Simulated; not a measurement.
# NbRu3 under pressure

These are results of an electronic-structure code, DFT PBEsol, scalar-relativistic, plane waves, PAW, not measurements. Plane waves to 420 eV; Γ-centred k mesh 12×12×12; Fermi-Dirac smearing of 0.15 eV. No spin polarisation. Phonons by linear response, acoustic sum rule imposed.

Equilibrium structure at this level:
```
Nb Ru
1.0
     3.85400    0.00000    0.00000
     0.00000    3.85400    0.00000
     0.00000    0.00000    3.85400
Nb Ru
1 3
Direct
  0.00000 0.00000 0.00000
  0.00000 0.50000 0.50000
  0.50000 0.00000 0.50000
  0.50000 0.50000 0.00000
```

In a metal, frequencies and elastic constants depend on the k mesh and the smearing, soft modes and shear constants most.

Task: The cell is relaxed again at 2 and 6 GPa. How do volume, gap and optical modes at Γ (cm⁻¹, counted from the lowest optical one; a degenerate one stands once) change?

Result:
```tsv
	0 GPa	2 GPa	6 GPa
V/V0	1.000	0.993	0.981
gap (eV)	0.00	0.00	0.00
mode 1	145	148	154
mode 4	163	166	172
mode 7	210	215	223
```

Timing: 3 timed runs behind this (PBEsol phonon) took 4 to 5.7 min of wall time each, on one thread of Arm Neoverse V1 or Arm Neoverse V2. The hosts were shared, and the program was a development build.
